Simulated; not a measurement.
# YF3: a single-point run

Aim: the field gradients at the nuclei of YF3, from a sound single-point run.

Computed with an electronic-structure code (DFT, PBE, plane-wave PAW, default files, scalar-relativistic, unless a step's input says otherwise).

## (1) The starting structure

The structure is orthorhombic, space group Pnma (No. 62). The conventional cell has a = 6.354 Å, b = 6.854 Å, c = 4.395 Å, α = 90.00°, β = 90.00°, γ = 90.00°. Y (site symmetry m) is surrounded by 9 F at 2.28 to 2.54 Å. F (site symmetry m) is surrounded by 3 Y at 2.28 to 2.54 Å. Around F (site symmetry 1) lie 3 Y at 2.28 to 2.31 Å.

Structure file:

```xyz
16
Lattice="6.3537 0.0000 0.0000 0.0000 6.8545 0.0000 0.0000 0.0000 4.3953" Properties=species:S:1:pos:R:3 pbc="T T T"
Y     2.3337    1.7136    0.2598
Y     0.8431    5.1409    2.4574
Y     5.5106    1.7136    1.9379
Y     4.0200    5.1409    4.1355
F     3.3211    1.7136    2.5976
F     6.2095    5.1409    0.4000
F     0.1442    1.7136    3.9953
F     3.0326    5.1409    1.7977
F     1.0496    0.4407    1.6504
F     2.1272    6.4138    3.8481
F     4.2265    2.9865    0.5472
F     5.3041    3.8680    2.7449
F     5.3041    6.4138    2.7449
F     4.2265    0.4407    0.5472
F     2.1272    3.8680    3.8481
F     1.0496    2.9865    1.6504
```

## (2) The run

The input, input.yaml:

```yaml
crystal:
  lattice:
    - [6.3537, 0.0, 0.0]
    - [0.0, 6.8545, 0.0]
    - [0.0, 0.0, 4.3953]
  atoms:
    - { symbol: "Y", position: [0.3673, 0.25, 0.0591] }
    - { symbol: "Y", position: [0.1327, 0.75, 0.5591] }
    - { symbol: "Y", position: [0.8673, 0.25, 0.4409] }
    - { symbol: "Y", position: [0.6327, 0.75, 0.9409] }
    - { symbol: F, position: [0.5227, 0.25, 0.591] }
    - { symbol: F, position: [0.9773, 0.75, 0.091] }
    - { symbol: F, position: [0.0227, 0.25, 0.909] }
    - { symbol: F, position: [0.4773, 0.75, 0.409] }
    - { symbol: F, position: [0.1652, 0.0643, 0.3755] }
    - { symbol: F, position: [0.3348, 0.9357, 0.8755] }
    - { symbol: F, position: [0.6652, 0.4357, 0.1245] }
    - { symbol: F, position: [0.8348, 0.5643, 0.6245] }
    - { symbol: F, position: [0.8348, 0.9357, 0.6245] }
    - { symbol: F, position: [0.6652, 0.0643, 0.1245] }
    - { symbol: F, position: [0.3348, 0.5643, 0.8755] }
    - { symbol: F, position: [0.1652, 0.4357, 0.3755] }
kpoints:
  mp_grid: { grid: [3, 3, 5] }
scf:
  occupations: { method: fixed }
  max_iter: 75
hamiltonian:
  xc: pbe
  pseudopotentials: { kind: paw }
output:
  forces: true
  stress: true
  populations: true
  efg: { contact_densities: true }
```

The run is started by

```
> dft run input.yaml --threads 1 --pin off --max-ram 2560MiB --backend cpu --events-out ev --progress --plain --runs-dir out
```

Q: Will this input give a usable result? If not, why, and what should change?

This run ends as converged, with warnings (gradients without spin orbit). That alone doesn't make the input a sound one.

Fixed occupations are right only where a gap separates filled from empty bands at every k-point. This system has one (7.92 eV on the mesh), so they are sound here.

The occupations need no remedy; a run with other occupations serves as a check.

Of two timed runs behind this (inputs of 16 atoms), the shorter took 14 s of wall time and the longer 15 s, on one thread of Intel Xeon Platinum 8259CL (Skylake/Cascade Lake). The hosts were shared with other jobs. The program was a development build.
